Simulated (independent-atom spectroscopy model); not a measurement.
**TlCl₃: microprobe k-ratios**

Material: TlCl₃, density 4.407 g/cm³ (from a DFT-relaxed cell). Simulated microprobe data: single-scattering Monte Carlo (8000 tracks, Dirac elastic cross sections, Joy-Luo stopping), k-ratios against notional pure-element standards, absorption on the way out, no fluorescence or Coster-Kronig feeding. H to Be give no line.

Beam 10 keV at normal incidence, take-off angle 40°.

```tsv
line	mass share (%)	k-ratio	k / mass fraction	escaping fraction	mean depth (nm)
Tl Mα	65.8	0.579	0.88	0.91	200
Cl Kα	34.2	0.364	1.06	0.82	190
```

Run: 0.36 s of CPU time on 1 thread of Intel(R) Xeon(R) Processor @ 2.60GHz (shared host), peak memory 0.87 GiB. The time includes the standards where they had not yet been cached.
